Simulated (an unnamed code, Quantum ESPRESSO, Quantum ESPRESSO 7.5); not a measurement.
# Nb(100) under a row of overlayers

Aim: how a monolayer of each of several elements shifts the work function of Nb(100).

Program: Quantum ESPRESSO 7.5. Level of theory: plane-wave DFT, PBE, GBRV ultrasoft pseudopotentials (geometry by the unnamed code with PAW datasets; geometry under PBE). Results are calculated unless marked as measured.

The experiments to compare with:

For Nb (clean (100) face), “Anisotropic work function of elemental crystals” (2019, arxiv:1902.07811) quotes earlier work: work function (clean (100) face) 3.97 eV.

This is a report of a sequence of runs, with most program output left out.

### Step 1. Starting point

The cell holds 5 atoms: 5 Nb. Cell: a = 3.300 Å, b = 3.300 Å, c = 22.600 Å, α = 90.0°, β = 90.0°, γ = 90.0°. It derives from Nb. Vacuum lies along c.

This is the clean slab. Each overlayer is one atom a surface cell, set on the hollow site and held there by symmetry.

This run has no spin polarisation although its electron count is odd. A spin-polarised state was not tried and may lie lower.

### Step 2. Relaxation with the unnamed code, clean face

The geometry comes first, from a plane-wave PAW code, so that the later runs on this slab share one structure.

input.yaml reads:

```yaml
crystal:
  lattice:
    - [3.3, 0.0, 0.0]
    - [0.0, 3.3, 0.0]
    - [0.0, 0.0, 22.6]
  atoms:
    - { symbol: Nb, position: [0.0, 0.0, 0.3539823009] }
    - { symbol: Nb, position: [0.5, 0.5, 0.4269911504] }
    - { symbol: Nb, position: [0.0, 0.0, 0.5] }
    - { symbol: Nb, position: [0.5, 0.5, 0.5730088496] }
    - { symbol: Nb, position: [0.0, 0.0, 0.6460176991] }
kpoints:
  mp_grid: { grid: [8, 8, 1] }
hamiltonian:
  xc: pbe
scf:
  occupations: { method: fermi_dirac, width: 0.1 }
  convergence: { dr2_threshold: 1.0e-08 }
efield:
  axis: 3
  dipole_correction: true
  ramp_position: 0.97
  ramp_width: 0.04
relax:
  f_tol: 0.01
  constraints: [{ sites: [0, 1, 2] }]
output:
  write_potential: true
  write_density: true
  volumetric_format: npy
```

Launch:

```console
> dft run input.yaml --threads 2 --pin off --max-ram 4096MiB --backend cpu --events-out ev --progress --plain --runs-dir out
```

Wall time 25 s (2 threads of Intel Xeon Platinum 8259CL at 2.50GHz (Skylake/Cascade Lake), shared host); peak memory 0.55 GiB.

Step by step:

```csv
step,energy less that of the first step (eV),largest force component (eV/Å)
1,0.0000,1.2108
2,-0.0629,1.2553
3,-0.1320,0.2004
4,-0.1337,0.0938
5,-0.1349,0.0059
```

The atoms that moved most (Å):

```csv
atom,dx,dy,dz,length
Nb5,0.000,0.000,-0.166,0.166
Nb4,0.000,0.000,0.045,0.045
```

Final coordinates:

```xyz
5
Lattice="3.3000 0.0000 0.0000 0.0000 3.3000 0.0000 0.0000 0.0000 22.6000" Properties=species:S:1:pos:R:3
Nb    0.0000    0.0000    8.0000
Nb    1.6500    1.6500    9.6500
Nb    0.0000    0.0000   11.3000
Nb    1.6500    1.6500   12.9947
Nb    0.0000    0.0000   14.4343
```

The relaxation lowers the energy by 27 meV an atom. Held were the atoms numbered 1, 2 and 3; the forces quoted are those on the free ones.

Read from the output:

```
free energy                     : -22758.2006 eV
energy at zero smearing         : -22758.1006 eV
smearing term TS                : 0.2000 eV
Fermi energy                    : 4.399 eV
symmetry operations             : 8
work function of the upper face : 3.585 eV
work function of the lower face : 3.730 eV
dipole along the normal         : 0.008713 e·Å
```

### Step 3. Self-consistent run, clean face

Open boundaries by another road: assume_isolated = 'esm' with bc1, the slab centred on z = 0.

Level of this step: plane-wave DFT, PBE, GBRV ultrasoft pseudopotentials (Quantum ESPRESSO 7.5).

clean.esm.in reads:

```
&control
  prefix = 'clean.esm'
  outdir = './out'
  pseudo_dir = './pseudo'
  calculation = 'scf'
  tprnfor = .true.
/
&system
  ibrav = 0
  nat = 5
  ntyp = 1
  ecutwfc = 40
  ecutrho = 200
  occupations = 'smearing'
  smearing = 'mv'
  degauss = 0.02
  assume_isolated = 'esm'
  esm_bc = 'bc1'
/
&electrons
  conv_thr = 1e-07
  mixing_beta = 0.4
  electron_maxstep = 120
  mixing_mode = 'local-TF'
/
ATOMIC_SPECIES
  Nb  92.9064  nb_pbe_v1.uspp.F.UPF
CELL_PARAMETERS angstrom
  3.30000000000000 0.00000000000000 0.00000000000000
  0.00000000000000 3.30000000000000 0.00000000000000
  0.00000000000000 0.00000000000000 22.60000000000000
ATOMIC_POSITIONS crystal
  Nb  0.000000000000 0.000000000000 -0.142352850246
  Nb  0.500000000000 0.500000000000 -0.069344000746
  Nb  0.000000000000 0.000000000000 0.003664848854
  Nb  0.500000000000 0.500000000000 0.078653560375
  Nb  -0.000000000000 0.000000000000 0.142352850246
K_POINTS automatic
  8 8 1 0 0 0
```

Launch:

```console
> OMP_NUM_THREADS=1 mpirun -n 2 pw.x -nk 2 -in clean.esm.in > clean.esm.out
```

Read from the output:

* free energy: -8019.4540 eV
* Fermi energy: -3.695 eV
* vacuum line at the lower end of the cell, over the Fermi level: 3.764 eV
* vacuum line at the upper end of the cell, over the Fermi level: 3.626 eV

The potential energy, planar mean oscillates, so the rows of the table below give means over windows of 1.59 Å about each position, cut where the curve ends. Its maxima inside the range that stand out by 2 % of the span (Å: eV): -2.4: -6.51, -0.8: -6.76, 0.9: -5.98, 2.5: -10.4. Its minima: -3.2: -21.5, -1.6: -21.3, 0.1: -21.4, 1.8: -21.5, 3.2: -21.8.

Electrostatic potential energy of an electron; zero at the Fermi level. Potential energy, planar mean against z; means over each step:

z (Å), potential energy, planar mean (eV) and a bar from the least value:
```
   -10.51        3.8 ##############################
    -8.92        3.8 ##############################
    -7.33        3.8 ##############################
    -5.74        3.5 ##############################
    -4.15       -4.5 ##################
    -2.56      -13.7 ####
    -0.97      -13.7 ####
     0.62      -13.3 ####
     2.21      -16.2 
     3.80       -9.4 ##########
     5.39        3.1 #############################
     6.98        3.6 ##############################
     8.57        3.6 ##############################
    10.16        3.6 ##############################
```

The vacuum levels are read from the outermost 0.7 Å of the cell on either side.

The run needed 36 iterations to bring the estimated error under 1e-07 Ry; the largest force on any atom, held or free, is 1.33 eV/Å.

Inside the slab this potential holds the local part of the pseudopotentials, which can be repulsive at the nuclei; only its value in the vacuum has a meaning of its own.

### Step 4. Projections on atomic orbitals, clean face

projwfc.x splits the states by atom and orbital; the spilling says how much the atomic basis misses.

clean.pdos.in reads:

```
&projwfc
  prefix = 'clean.esm'
  outdir = './out'
  filpdos = 'clean.pdos'
  Emin = -11.695
  Emax = 0.305
  DeltaE = 0.1
  ngauss = 0
  degauss = 0.01
/
```

Launch:

```console
> OMP_NUM_THREADS=1 mpirun -n 2 projwfc.x -in clean.pdos.in > clean.pdos.out
```

This step gave:

- spilling of the projection: 7.00e-4

Projected DOS an atom over height of the atomic layer and energy from the Fermi level. Columns are the atomic layers from the bottom up.

Ten even steps from '_' (0.00 states/eV) to '@' (2.57 states/eV), each cell a mean:
```
##::::..##
@@--::--@@
%%--::--++
**==++==**
**==++==**
**++******
++**==**++
--++==++==
++**++++==
--====++==
::==++==::
__........
__________
__________
__________
__________
__________
__________
__________
__________
__________
__________
```
Columns: height of the atomic layer (Å) from -3.22 to 3.22 (not evenly spaced); rows upwards: energy from the Fermi level (eV) from -8.00 to 1.00.

The atomic orbitals miss 0.1 % of the occupied states; for empty states the projections can miss much more.

### Step 5. Relaxation with the unnamed code, C overlayer

Level of this step: plane-wave DFT, PBE, unnamed-code PAW (unnamed code).

System of this step: Nb(100), 5 layers, one monolayer of C on hollow sites. The cell holds 6 atoms: 5 Nb and 1 C. Cell: a = 3.300 Å, b = 3.300 Å, c = 25.600 Å, α = 90.0°, β = 90.0°, γ = 90.0°. It derives from Nb. Vacuum lies along c.

input.yaml, the sections that differ from step 2:

```yaml
crystal:
  lattice:
    - [3.3, 0.0, 0.0]
    - [0.0, 3.3, 0.0]
    - [0.0, 0.0, 25.6]
  atoms:
    - { symbol: Nb, position: [0.0, 0.0, 0.32421875] }
    - { symbol: Nb, position: [0.5, 0.5, 0.388671875] }
    - { symbol: Nb, position: [0.0, 0.0, 0.453125] }
    - { symbol: Nb, position: [0.5, 0.5, 0.517578125] }
    - { symbol: Nb, position: [0.0, 0.0, 0.58203125] }
    - { symbol: C, position: [0.5, 0.5, 0.6096526086] }
# kpoints, hamiltonian, scf, efield, relax, output: as in step 2
```

Launch:

```console
> dft run input.yaml --threads 2 --pin off --max-ram 4096MiB --backend cpu --events-out ev --progress --plain --runs-dir out
```

Wall time 33 s (2 threads); peak memory 0.6 GiB.

Relaxation path:

```csv
step,energy less that of the first step (eV),largest force component (eV/Å)
1,0.0000,3.5068
2,-0.7195,0.9752
3,-0.7719,0.0958
4,-0.7741,0.0430
5,-0.7743,0.0011
```

Forces are held to the 8 operations that the run works with; a distortion that breaks them can't arise in this run.

The atoms that moved most (Å):

```csv
atom,dx,dy,dz,length
Nb5,0.000,0.000,0.231,0.231
C6,0.000,0.000,-0.230,0.230
Nb4,0.000,0.000,-0.053,0.053
```

The relaxation lowers the energy by 129 meV an atom. Held were the atoms numbered 1, 2 and 3; the forces quoted are those on the free ones.

Read from the output:

```
free energy                     : -23009.9997 eV
energy at zero smearing         : -23009.8821 eV
smearing term TS                : 0.2351 eV
Fermi energy                    : 3.512 eV
work function of the upper face : 4.310 eV
work function of the lower face : 3.744 eV
dipole along the normal         : -0.03403 e·Å
```

### Step 6. Self-consistent run, C overlayer

Level of this step: plane-wave DFT, PBE, GBRV ultrasoft pseudopotentials (Quantum ESPRESSO 7.5).

C.esm.in reads:

```
&control
  prefix = 'C.esm'
  outdir = './out'
  pseudo_dir = './pseudo'
  calculation = 'scf'
  tprnfor = .true.
/
&system
  ibrav = 0
  nat = 6
  ntyp = 2
  ecutwfc = 40
  ecutrho = 200
  occupations = 'smearing'
  smearing = 'mv'
  degauss = 0.02
  assume_isolated = 'esm'
  esm_bc = 'bc1'
/
&electrons
  conv_thr = 1e-07
  mixing_beta = 0.4
  electron_maxstep = 120
  mixing_mode = 'local-TF'
/
ATOMIC_SPECIES
  Nb  92.9064  nb_pbe_v1.uspp.F.UPF
  C   12.0110  c_pbe_v1.2.uspp.F.UPF
CELL_PARAMETERS angstrom
  3.30000000000000 0.00000000000000 0.00000000000000
  0.00000000000000 3.30000000000000 0.00000000000000
  0.00000000000000 0.00000000000000 25.60000000000000
ATOMIC_POSITIONS crystal
  Nb  0.000000000000 0.000000000000 -0.138218115712
  Nb  0.500000000000 0.500000000000 -0.073764990712
  Nb  0.000000000000 0.000000000000 -0.009311865712
  Nb  0.500000000000 0.500000000000 0.053085272725
  Nb  0.000000000000 0.000000000000 0.128628774433
  C   0.500000000000 0.500000000000 0.138218115712
K_POINTS automatic
  8 8 1 0 0 0
```

Launch:

```console
> OMP_NUM_THREADS=1 mpirun -n 2 pw.x -nk 2 -in C.esm.in > C.esm.out
```

Numbers from this step:

```
free energy                                                    : -8176.6390 eV
Fermi energy                                                   : -4.063 eV
vacuum line at the lower end of the cell, over the Fermi level : 3.781 eV
vacuum line at the upper end of the cell, over the Fermi level : 4.345 eV
```

The potential energy, planar mean oscillates, so the rows of the table below give means over windows of 1.71 Å about each position, cut where the curve ends. Its maxima inside the range that stand out by 2 % of the span (Å: eV): -2.7: -6.65, -1.0: -6.72, 0.6: -7.53, 2.3: -3.17. Its minima: -3.5: -21.8, -1.9: -21.3, -0.2: -21.4, 1.4: -21.2, 3.4: -27.7.

Electrostatic potential energy of an electron; zero at the Fermi level. Table of potential energy, planar mean by z; means over each step:

z (Å), potential energy, planar mean (eV) and a bar from the least value:
```
   -11.88        3.8 #############################
   -10.18        3.8 #############################
    -8.47        3.8 #############################
    -6.76        3.7 #############################
    -5.05        1.2 #########################
    -3.34      -13.7 ###
    -1.63      -13.8 ###
     0.08      -14.3 ##
     1.79      -11.8 ######
     3.50      -15.7 
     5.21        3.5 #############################
     6.92        4.3 ##############################
     8.63        4.3 ##############################
    10.34        4.3 ##############################
    12.05        4.3 ##############################
```

The covered face stands at 4.34 eV against 3.63 eV when clean.

Inside the slab this potential holds the local part of the pseudopotentials, which can be repulsive at the nuclei; only its value in the vacuum has a meaning of its own.

### Step 7. Projections on atomic orbitals, C overlayer

C.pdos.in reads:

```
&projwfc
  prefix = 'C.esm'
  outdir = './out'
  filpdos = 'C.pdos'
  Emin = -12.063
  Emax = -0.063
  DeltaE = 0.1
  ngauss = 0
  degauss = 0.01
/
```

Launch:

```console
> OMP_NUM_THREADS=1 mpirun -n 2 projwfc.x -in C.pdos.in > C.pdos.out
```

This step gave:

* spilling of the projection: 9.00e-4

Projected DOS an atom over height of the atomic layer and energy from the Fermi level. Columns are the atomic layers from the bottom up.

Ten even steps from '0' (0.00 states/eV) to '9' (3.21 states/eV), each cell a mean:
```
41111
72221
93241
42342
43431
54641
45532
45322
33332
34334
24433
11122
00011
00001
00000
00000
00000
00000
00000
00000
00000
00000
```
Columns: height of the atomic layer (Å) from -3.54 to 3.42 (not evenly spaced); rows upwards: energy from the Fermi level (eV) from -8.00 to 1.10.

The atomic orbitals miss 0.1 % of the occupied states; for empty states the projections can miss much more.

### Step 8. Relaxation with the unnamed code, N overlayer

Level of this step: plane-wave DFT, PBE, unnamed-code PAW (unnamed code).

System of this step: Nb(100), 5 layers, one monolayer of N on hollow sites. The cell holds 6 atoms: 5 Nb and 1 N. Its edges and angles: a = 3.300 Å, b = 3.300 Å, c = 25.600 Å, α = 90.0°, β = 90.0°, γ = 90.0°. It derives from Nb. Vacuum lies along c.

input.yaml, as its differences from the input of step 5:

```diff
@@ -11,3 +11,3 @@
     - { symbol: Nb, position: [0.0, 0.0, 0.58203125] }
-    - { symbol: C, position: [0.5, 0.5, 0.6096526086] }
+    - { symbol: "N", position: [0.5, 0.5, 0.6096526086] }
 kpoints:
```

Launch:

```console
> dft run input.yaml --threads 2 --pin off --max-ram 4096MiB --backend cpu --events-out ev --progress --plain --runs-dir out
```

The job ended after 35 s (2 threads; peak memory 0.58 GiB).

Relaxation path:

```csv
step,energy less that of the first step (eV),largest force component (eV/Å)
1,0.0000,3.2842
2,-0.5733,0.8455
3,-0.5794,0.8883
4,-0.6208,0.1185
5,-0.6213,0.0022
```

The atoms that moved most (Å):

```csv
atom,dx,dy,dz,length
N6,0.000,0.000,-0.243,0.243
Nb5,0.000,0.000,0.162,0.162
Nb4,0.000,0.000,-0.015,0.015
```

Final coordinates:

```xyz
6
Lattice="3.3000 0.0000 0.0000 0.0000 3.3000 0.0000 0.0000 0.0000 25.6000" Properties=species:S:1:pos:R:3
Nb    0.0000    0.0000    8.3000
Nb    1.6500    1.6500    9.9500
Nb    0.0000    0.0000   11.6000
Nb    1.6500    1.6500   13.2353
Nb    0.0000    0.0000   15.0618
N     1.6500    1.6500   15.3639
```

The relaxation lowers the energy by 104 meV an atom. Held were the atoms numbered 1, 2 and 3; the forces quoted are those on the free ones.

Numbers from this step:

- free energy: -23144.6815 eV
- energy at zero smearing: -23144.5720 eV
- smearing term TS: 0.2189 eV
- Fermi energy: 3.773 eV
- work function of the upper face: 3.625 eV
- work function of the lower face: 3.727 eV
- dipole along the normal: 0.006174 e·Å

### Step 9. Self-consistent run, N overlayer

Level of this step: plane-wave DFT, PBE, GBRV ultrasoft pseudopotentials (Quantum ESPRESSO 7.5).

N.esm.in reads:

```
&control
  prefix = 'N.esm'
  outdir = './out'
  pseudo_dir = './pseudo'
  calculation = 'scf'
  tprnfor = .true.
/
&system
  ibrav = 0
  nat = 6
  ntyp = 2
  ecutwfc = 40
  ecutrho = 200
  occupations = 'smearing'
  smearing = 'mv'
  degauss = 0.02
  assume_isolated = 'esm'
  esm_bc = 'bc1'
/
&electrons
  conv_thr = 1e-07
  mixing_beta = 0.4
  electron_maxstep = 120
  mixing_mode = 'local-TF'
/
ATOMIC_SPECIES
  Nb  92.9064  nb_pbe_v1.uspp.F.UPF
  N   14.0070  n_pbe_v1.2.uspp.F.UPF
CELL_PARAMETERS angstrom
  3.30000000000000 0.00000000000000 0.00000000000000
  0.00000000000000 3.30000000000000 0.00000000000000
  0.00000000000000 0.00000000000000 25.60000000000000
ATOMIC_POSITIONS crystal
  Nb  0.000000000000 0.000000000000 -0.137966735138
  Nb  0.500000000000 0.500000000000 -0.073513610138
  Nb  0.000000000000 0.000000000000 -0.009060485138
  Nb  0.500000000000 0.500000000000 0.054816892254
  Nb  -0.000000000000 0.000000000000 0.126165326917
  N   0.500000000000 0.500000000000 0.137966735138
K_POINTS automatic
  8 8 1 0 0 0
```

Launch:

```console
> OMP_NUM_THREADS=1 mpirun -n 2 pw.x -nk 2 -in N.esm.in > N.esm.out
```

This step gave:

* free energy: -8295.9992 eV
* Fermi energy: -3.712 eV
* vacuum line at the lower end of the cell, over the Fermi level: 3.769 eV
* vacuum line at the upper end of the cell, over the Fermi level: 3.655 eV

The potential energy, planar mean oscillates, so the rows of the table below give means over windows of 1.71 Å about each position, cut where the curve ends. Its maxima inside the range that stand out by 2 % of the span (Å: eV): -2.7: -6.66, -1.0: -6.67, 0.6: -6.89, 2.3: -4.45. Its minima: -3.5: -21.8, -1.9: -21.2, -0.2: -21.4, 1.4: -21.1, 3.3: -28.1.

Electrostatic potential energy of an electron; zero at the Fermi level. The potential energy, planar mean by z; means over each step:

```csv
z (Å),"potential energy, planar mean (eV)"
-11.88,3.77
-10.18,3.77
-8.47,3.77
-6.76,3.69
-5.05,1.22
-3.34,-13.7
-1.63,-13.7
0.08,-13.9
1.79,-12.6
3.50,-15.8
5.21,3.02
6.92,3.65
8.63,3.65
10.34,3.65
12.05,3.65
```

The covered face stands at 3.65 eV against 3.63 eV when clean.

Inside the slab this potential holds the local part of the pseudopotentials, which can be repulsive at the nuclei; only its value in the vacuum has a meaning of its own.

### Step 10. Projected density of states, N overlayer

N.pdos.in reads:

```
&projwfc
  prefix = 'N.esm'
  outdir = './out'
  filpdos = 'N.pdos'
  Emin = -11.712
  Emax = 0.288
  DeltaE = 0.1
  ngauss = 0
  degauss = 0.01
/
```

Launch:

```console
> OMP_NUM_THREADS=1 mpirun -n 2 projwfc.x -in N.pdos.in > N.pdos.out
```

Read from the output:

- spilling of the projection: 0.001

Projected DOS an atom over height of the atomic layer and energy from the Fermi level. Columns are the atomic layers from the bottom up.

Ten even steps from '_' (0.00 states/eV) to '@' (3.20 states/eV), each cell a mean:
```
==......::
**........
@@--::--..
++::--==::
==::====::
++==++==::
==++++==::
==++----..
--==--::..
--==--::..
::----::..
......::--
______::++
______..--
________::
________..
________..
__________
__________
__________
__________
__________
```
Columns: height of the atomic layer (Å) from -3.53 to 3.38 (not evenly spaced); rows upwards: energy from the Fermi level (eV) from -8.00 to 1.20.

The atomic orbitals miss 0.1 % of the occupied states; for empty states the projections can miss much more.

[end of part 1 of 2]

[Logs are printed without paths, hosts, clocks, repeated set-up lines and the standing remarks that a program may print on its own settings, such as how far it seeks lower states.]

[Hosts, paths, dates, database ids (printed as entryN), source tags and the programs' standing remarks are cut or masked in the printed files.]

[Maps of the electrostatic potential energy from the unnamed code leave out the sawtooth potential of an applied field or a dipole correction, so their vacuum need not be flat; planar profiles and work functions include it.]
